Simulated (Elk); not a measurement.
# Sn2Ir (Fm-3m) in Elk: a series of runs

The runs below take Sn2Ir through bands dos, with LDA, PBEsol.

Program: Elk 11.2.3 (patched build). These are calculated values, not measurements. Logs are shortened: lines on timing, memory, paths and dates and some standing lists are left out, and cuts for length are marked.

### 1 The crystal as given

It takes space group Fm-3m (No. 225, cubic). The conventional cell has a = 6.338 Å, b = 6.338 Å, c = 6.338 Å, α = 90.00°, β = 90.00°, γ = 90.00°. Ir (site symmetry m-3m) is surrounded by 8 Sn at 2.74 Å. Sn (site symmetry -43m) has 4 Ir at 2.74 Å as nearest neighbours.

### 2 Bands dos, LDA

File elk.in:

```
tasks
  0
  21
  10

xctype
  3

rgkmax
  8.0

gmaxvr
  14.0

lmaxapw
  9

lmaxo
  8

nrmtscf
  1.5

nempty
  8

epspot
  1e-06

epsengy
  1e-05

maxscl
  120

stype
  3

swidth
  0.001837466

wplot
  200 100 1
  -0.6 0.5

plot1d
  10 80
  0.0 0.0 0.0
  0.5 0.0 0.5
  0.5 0.25 0.75
  0.375 0.375 0.75
  0.0 0.0 0.0
  0.5 0.5 0.5
  0.625 0.25 0.625
  0.5 0.25 0.75
  0.5 0.5 0.5
  0.375 0.375 0.75

sppath
  './'

avec
  0.00000000000 5.98854208894 5.98854208894
  5.98854208894 0.00000000000 5.98854208894
  5.98854208894 5.98854208894 0.00000000000

atoms
  2
  'Ir.in'
  1
  0.0000000000 0.0000000000 0.0000000000   0.000 0.000 0.000
  'Sn.in'
  2
  0.7500000000 0.7500000000 0.7500000000   0.000 0.000 0.000
  0.2500000000 0.2500000000 0.2500000000   0.000 0.000 0.000

ngridk
  6 6 6
```

File Ir.in:

```
 'Ir'                                       : spsymb
 'iridium'                                  : spname
  -77.0000                                  : spzn
   350390.1562                              : spmass
  0.227921E-06    2.5200    45.0507    700    : rminsp, rmt, rmaxsp, nrmt
  22                                        : nstsp
   1   0   1   2.00000  T                   : nsp, lsp, ksp, occsp, spcore
   2   0   1   2.00000  T
   2   1   1   2.00000  T
   2   1   2   4.00000  T
   3   0   1   2.00000  T
   3   1   1   2.00000  T
   3   1   2   4.00000  T
   3   2   2   4.00000  T
   3   2   3   6.00000  T
   4   0   1   2.00000  T
   4   1   1   2.00000  T
   4   1   2   4.00000  T
   4   2   2   4.00000  T
   4   2   3   6.00000  T
   4   3   3   6.00000  F
   4   3   4   8.00000  F
   5   0   1   2.00000  T
   5   1   1   2.00000  F
   5   1   2   4.00000  F
   5   2   2   4.00000  F
   5   2   3   3.00000  F
   6   0   1   2.00000  F
   1                                        : apword
    0.1500   0  F                           : apwe0, apwdm, apwve
   0                                        : nlx
   7                                        : nlorb
   0   2                                    : lorbl, lorbord
    0.1500   0  F                           : lorbe0, lorbdm, lorbve
    0.1500   1  F
   1   2                                    : lorbl, lorbord
    0.1500   0  F                           : lorbe0, lorbdm, lorbve
    0.1500   1  F
   2   2                                    : lorbl, lorbord
    0.1500   0  F                           : lorbe0, lorbdm, lorbve
    0.1500   1  F
   3   2                                    : lorbl, lorbord
    0.1500   0  F                           : lorbe0, lorbdm, lorbve
    0.1500   1  F
   3   2                                    : lorbl, lorbord
    0.1500   0  F                           : lorbe0, lorbdm, lorbve
   -2.2294   0  T
   1   2                                    : lorbl, lorbord
    0.1500   0  F                           : lorbe0, lorbdm, lorbve
   -1.8716   0  T
   2   2                                    : lorbl, lorbord
    0.1500   0  F                           : lorbe0, lorbdm, lorbve
   -0.2478   0  T
```

File Sn.in:

```
 'Sn'                                       : spsymb
 'tin'                                      : spname
  -50.0000                                  : spzn
   216395.0922                              : spmass
  0.282843E-06    2.3400    49.2770    600    : rminsp, rmt, rmaxsp, nrmt
  17                                        : nstsp
   1   0   1   2.00000  T                   : nsp, lsp, ksp, occsp, spcore
   2   0   1   2.00000  T
   2   1   1   2.00000  T
   2   1   2   4.00000  T
   3   0   1   2.00000  T
   3   1   1   2.00000  T
   3   1   2   4.00000  T
   3   2   2   4.00000  T
   3   2   3   6.00000  T
   4   0   1   2.00000  T
   4   1   1   2.00000  F
   4   1   2   4.00000  F
   4   2   2   4.00000  F
   4   2   3   6.00000  F
   5   0   1   2.00000  F
   5   1   1   1.00000  F
   5   1   2   1.00000  F
   1                                        : apword
    0.1500   0  F                           : apwe0, apwdm, apwve
   0                                        : nlx
   5                                        : nlorb
   0   2                                    : lorbl, lorbord
    0.1500   0  F                           : lorbe0, lorbdm, lorbve
    0.1500   1  F
   1   2                                    : lorbl, lorbord
    0.1500   0  F                           : lorbe0, lorbdm, lorbve
    0.1500   1  F
   2   2                                    : lorbl, lorbord
    0.1500   0  F                           : lorbe0, lorbdm, lorbve
    0.1500   1  F
   1   2                                    : lorbl, lorbord
    0.1500   0  F                           : lorbe0, lorbdm, lorbve
   -3.1993   0  T
   2   2                                    : lorbl, lorbord
    0.1500   0  F                           : lorbe0, lorbdm, lorbve
   -0.9327   0  T
```

Potentials or basis: APW+lo.

Command:

```console
$ OMP_NUM_THREADS=4 elk
```

INFO.OUT:

```text
┌─────────────────────────┐
│ Elk code version 11.2.3 │
└─────────────────────────┘

All units are atomic (Hartree, Bohr, etc.)

┌─────────────────────────────────────────────────┐
│ Ground-state run starting from atomic densities │
└─────────────────────────────────────────────────┘

Lattice vectors :
   0.000000000       5.988542089       5.988542089
   5.988542089       0.000000000       5.988542089
   5.988542089       5.988542089       0.000000000

Reciprocal lattice vectors :
 -0.5246005801      0.5246005801      0.5246005801
  0.5246005801     -0.5246005801      0.5246005801
  0.5246005801      0.5246005801     -0.5246005801

Unit cell volume      :    429.5298144
Brillouin zone volume :   0.5774924234

Muffin-tin inner radius fraction :   0.1000000000E-01

Nuclei treated as point charges

Species : 1 (Ir)
 parameters loaded from : Ir.in
 name : iridium
 nuclear charge    :   -77.00000000
 electronic charge :    77.00000000
 atomic mass :    350390.1562
 muffin-tin radius :    2.520000000
 number of radial points in muffin-tin :   1049
 inner part over the whole radius :   0.9892160503E-02
 number on inner part of muffin-tin    :    758
 approximate nuclear radius :   0.1024342351E-03
 number of mesh points to nuclear radius :    412
 atomic positions (lattice), magnetic fields (Cartesian) :
  1 :   0.00000000  0.00000000  0.00000000    0.00000000  0.00000000  0.00000000

Species : 2 (Sn)
 parameters loaded from : Sn.in
 name : tin
 nuclear charge    :   -50.00000000
 electronic charge :    50.00000000
 atomic mass :    216395.0922
 muffin-tin radius :    2.340000000
 number of radial points in muffin-tin :    897
 inner part over the whole radius :   0.9930300306E-02
 number on inner part of muffin-tin    :    644
 approximate nuclear radius :   0.8828114845E-04
 number of mesh points to nuclear radius :    338
 atomic positions (lattice), magnetic fields (Cartesian) :
  1 :  -0.25000000 -0.25000000 -0.25000000    0.00000000  0.00000000  0.00000000
  2 :   0.25000000  0.25000000  0.25000000    0.00000000  0.00000000  0.00000000

Total number of atoms per unit cell :    3
Total muffin-tin volume :    174.3743767
 ratio of muffin-tin to unit cell volume :   0.4059657114

Spin treatment :
 spin-unpolarised

Number of Bravais lattice symmetries :   48
Number of crystal symmetries         :   48
Crystal has inversion symmetry
Real symmetric eigensolver will be used

k-point grid :      6     6     6
k-point offset :    0.000000000       0.000000000       0.000000000
k-point set is reduced with full crystal symmetry group
Total number of k-points :       16

Muffin-tin radius times maximum |G+k| :    8.000000000
 using average radius
Maximum |G+k| for APW functions       :    3.333333333
Maximum (1/2)|G+k|²                   :    5.555555556
Maximum |G| for potential and density :    14.00000000
Constant for pseudocharge density :    9
 order of it for each species :   16  16
 order of it for pair densities of each species (exact exchange by exxq0 0: 18) :   14  12
Radial integration step length :    1

G-vector grid sizes :     40    40    40
Number of G-vectors :    19891

Maximum angular momentum used for
 APW functions            :    9
 outer part of muffin-tin :    8
 inner part of muffin-tin :    2

Total nuclear charge    :   -177.0000000
Total core charge       :    108.0000000
Total valence charge    :    69.00000000
Total excess charge     :    0.000000000
Total electronic charge :    177.0000000

Effective Wigner radius, rₛ :   0.8336373152

Number of empty states         :     24
Total number of valence states :     59
Total number of core states    :    108

Third-order local-orbitals added for an l without core states : T
Total number of local-orbitals :     72

Exchange-correlation functional :      3     0     0
 Perdew-Wang/Ceperley-Alder, Phys. Rev. B 45, 13244 (1992)
 gradient requirement :    0
 local density approximation (LDA)

Smearing type :    3
[... 16 lines left out ...]

Energies :
 Fermi                       :     0.18316981925749
 sum of occupied eigenvalues :     -18421.889639978
 electron kinetic            :      33329.117141054
 core electron kinetic       :      32085.896349328
 Coulomb                     :     -62866.447858915
 Coulomb potential           :     -50848.452488195
 nuclear-nuclear             :     -2834.8484053847
 electron-nuclear            :     -69276.821896934
 Madelung                    :     -37442.221614817
 xc potential                :     -902.55429283749
 exchange                    :     -641.57539960035
 correlation                 :     -17.630650585941
 electron entropic           :    -0.35540488185537E-03
 total energy                :     -30196.537123451

Density of states at Fermi energy :    33.31766311
 (states/Hartree/unit cell)

Estimated indirect band gap :   0.6420508246E-02
 from k-point 6 to k-point 6
Estimated direct band gap   :   0.6420508246E-02
 at k-point 6

Charges :
 core                        :    108.0000000
 valence                     :    69.00000000
 interstitial                :    5.931740318
 muffin-tins (core leakage)
  species : 1 (Ir)
   atom 1                    :    76.31725707     (  0.1067369419E-02)
  species : 2 (Sn)
   atom 1                    :    47.37550131     (  0.3334491258E-03)
   atom 2                    :    47.37550131     (  0.3334491258E-03)
 total in muffin-tins        :    171.0682597
 total calculated charge     :    176.9983487
 total charge                :    177.0000000
 error                       :   0.1651263965E-02

┌─────────────────┐
│ Loop number : 2 │
└─────────────────┘

Energies :
 Fermi                       :     0.18476880895582
 sum of occupied eigenvalues :     -18421.635564295
 electron kinetic            :      33326.755515049
 core electron kinetic       :      32084.697620477
 Coulomb                     :     -62866.373044054
 Coulomb potential           :     -50848.921219428
 nuclear-nuclear             :     -2834.8484053847
 electron-nuclear            :     -69276.185406971
 Madelung                    :     -37441.912434340
 xc potential                :     -899.46985991650
 exchange                    :     -641.56639543414
 correlation                 :     -17.630295789295
 electron entropic           :    -0.36630662759932E-03
 total energy                :     -30198.814586534

Density of states at Fermi energy :    34.45579834
 (states/Hartree/unit cell)

Estimated indirect band gap :   0.6135051835E-02
 from k-point 6 to k-point 6
Estimated direct band gap   :   0.6135051835E-02
 at k-point 6

Charges :
 core                        :    108.0000000
 valence                     :    69.00000000
 interstitial                :    5.943340640
 muffin-tins (core leakage)
  species : 1 (Ir)
   atom 1                    :    76.29533955     (  0.1068813850E-02)
  species : 2 (Sn)
   atom 1                    :    47.38065991     (  0.3331595188E-03)
   atom 2                    :    47.38065991     (  0.3331595188E-03)
 total in muffin-tins        :    171.0566594
 total calculated charge     :    176.9983474
 total charge                :    177.0000000
 error                       :   0.1652550133E-02

RMS change in Kohn-Sham potential (target) :   0.1421309453     (  0.1000000000E-05)
Absolute change in total energy (target)   :    2.277463083     (  0.1000000000E-04)

[... 15 loops left out; their totals and residuals stand in TOTENERGY.OUT and RMSDVS.OUT ...]

┌──────────────────┐
│ Loop number : 18 │
└──────────────────┘

Energies :
 Fermi                       :     0.32723924208856
 sum of occupied eigenvalues :     -18401.996705687
 electron kinetic            :      33332.481609416
 core electron kinetic       :      32088.081718211
 Coulomb                     :     -62868.992482071
 Coulomb potential           :     -50859.903385988
 nuclear-nuclear             :     -2834.8484053847
 electron-nuclear            :     -69270.029933053
 Madelung                    :     -37439.040789077
 xc potential                :     -874.57492911566
 exchange                    :     -641.51646546975
 correlation                 :     -17.624436578567
 electron entropic           :    -0.66045922554928E-03
 total energy                :     -30195.652435162

Density of states at Fermi energy :    68.43597906
 (states/Hartree/unit cell)

Estimated indirect band gap :   0.5846403007E-03
 from k-point 6 to k-point 6
Estimated direct band gap   :   0.5846403007E-03
 at k-point 6

Charges :
 core                        :    108.0000000
 valence                     :    69.00000000
 interstitial                :    6.241195611
 muffin-tins (core leakage)
  species : 1 (Ir)
   atom 1                    :    75.67145209     (  0.1040509016E-02)
  species : 2 (Sn)
   atom 1                    :    47.54367615     (  0.3197122680E-03)
   atom 2                    :    47.54367615     (  0.3197122680E-03)
 total in muffin-tins        :    170.7588044
 total calculated charge     :    176.9983909
 total charge                :    177.0000000
 error                       :   0.1609058700E-02

RMS change in Kohn-Sham potential (target) :   0.1001983901E-07 (  0.1000000000E-05)
Absolute change in total energy (target)   :   0.2599219442E-05 (  0.1000000000E-04)

Convergence targets achieved

┌──────────────────┐
│ Loop number : 19 │
└──────────────────┘

Energies :
 Fermi                       :     0.32723924167701
 sum of occupied eigenvalues :     -18401.996706257
 electron kinetic            :      33332.481609138
 core electron kinetic       :      32088.081718051
 Coulomb                     :     -62868.992482077
 Coulomb potential           :     -50859.903385966
 nuclear-nuclear             :     -2834.8484053847
 electron-nuclear            :     -69270.029933176
 Madelung                    :     -37439.040789094
 xc potential                :     -874.57492942829
 exchange                    :     -641.51646547216
 correlation                 :     -17.624436578709
 electron entropic           :    -0.66045920576958E-03
 total energy                :     -30195.652435450

Density of states at Fermi energy :    68.43597716
 (states/Hartree/unit cell)

Estimated indirect band gap :   0.5846403088E-03
 from k-point 6 to k-point 6
Estimated direct band gap   :   0.5846403088E-03
 at k-point 6

Charges :
 core                        :    108.0000000
 valence                     :    69.00000000
 interstitial                :    6.241195622
 muffin-tins (core leakage)
  species : 1 (Ir)
   atom 1                    :    75.67145208     (  0.1040509005E-02)
  species : 2 (Sn)
   atom 1                    :    47.54367615     (  0.3197122670E-03)
   atom 2                    :    47.54367615     (  0.3197122670E-03)
 total in muffin-tins        :    170.7588044
 total calculated charge     :    176.9983909
 total charge                :    177.0000000
 error                       :   0.1609058697E-02

┌──────────────────────────────┐
│ Self-consistent loop stopped │
└──────────────────────────────┘

Warning : core states of species 1 leak from the muffin-tin :   0.1040509005E-02

Warning : core states of species 2 leak from the muffin-tin :   0.3197122670E-03

Wrote STATE.OUT
```

It took 18 s on 4 threads of Arm Neoverse V2, shared host; peak memory 0.27 GiB.

What came out:

```yaml
Free_energy: -821665.5614 eV
Band_gap_along_the_path: none (metal or under the smearing width)
Density_of_states_at_the_Fermi_level: 2.51 states/eV per cell
```

Levels at the corners of the path, in eV from the Fermi level:
| point | band 31 | band 32 | band 33 | band 34 | band 35 | band 36 | band 37 | band 38 | band 39 | band 40 |
| --- | --- | --- | --- | --- | --- | --- | --- | --- | --- | --- |
| Γ | -2.41 | -2.14 | -2.14 | 3.59 | 3.59 | 3.59 | 3.91 | 3.91 | 3.91 | 4.60 |
| X | -2.94 | -2.51 | -2.51 | -2.18 | -1.97 | 1.23 | 3.34 | 8.11 | 8.11 | 8.25 |
| W | -2.53 | -2.53 | -2.50 | -2.02 | -0.81 | 3.33 | 3.33 | 5.47 | 5.90 | 7.09 |
| K | -3.07 | -2.74 | -2.21 | -1.53 | -1.19 | 1.82 | 4.68 | 5.54 | 5.99 | 7.96 |
| Γ | -2.41 | -2.14 | -2.14 | 3.59 | 3.59 | 3.59 | 3.91 | 3.91 | 3.91 | 4.60 |
| L | -2.92 | -2.07 | -2.07 | -0.06 | -0.06 | 1.22 | 2.50 | 4.15 | 4.15 | 8.82 |
| U | -3.07 | -2.74 | -2.21 | -1.53 | -1.19 | 1.82 | 4.68 | 5.54 | 5.99 | 7.96 |
| W | -2.53 | -2.53 | -2.50 | -2.02 | -0.81 | 3.33 | 3.33 | 5.47 | 5.90 | 7.09 |
| L | -2.92 | -2.07 | -2.07 | -0.06 | -0.06 | 1.22 | 2.50 | 4.15 | 4.15 | 8.82 |
| K | -3.07 | -2.74 | -2.21 | -1.53 | -1.19 | 1.82 | 4.68 | 5.54 | 5.99 | 7.96 |

States per cell in windows of 1 eV (zero at the Fermi level; states under -8 eV left out):
```csv
from (eV),total,Ir1_d,Sn2_p,Sn3_p,Sn2_s,Sn3_s,Ir1_s
-8.0,1.44,0.16,0.02,0.02,0.30,0.30,0.00
-7.0,0.46,0.09,0.01,0.01,0.08,0.08,0.00
-6.0,0.54,0.08,0.04,0.04,0.02,0.02,0.06
-5.0,2.42,0.84,0.20,0.20,0.02,0.02,0.08
-4.0,2.62,1.12,0.19,0.19,0.02,0.02,0.09
-3.0,3.32,2.28,0.08,0.08,0.01,0.01,0.04
-2.0,2.44,1.41,0.08,0.08,0.04,0.04,0.07
-1.0,1.92,0.74,0.14,0.14,0.04,0.04,0.02
0.0,0.66,0.16,0.06,0.06,0.03,0.03,0.01
1.0,1.67,0.46,0.12,0.12,0.12,0.12,0.00
2.0,0.59,0.17,0.04,0.04,0.04,0.04,0.01
3.0,1.69,0.31,0.12,0.12,0.08,0.08,0.08
4.0,1.74,0.40,0.21,0.21,0.01,0.01,0.07
5.0,2.45,0.29,0.33,0.33,0.02,0.02,0.15
6.0,1.61,0.12,0.21,0.21,0.01,0.01,0.05
7.0,1.20,0.08,0.12,0.12,0.01,0.01,0.03
```

Caveat: spin-orbit coupling is left out, which moves the levels of the heavy elements; some core charge leaks from the spheres.

[end of part 1 of 2]
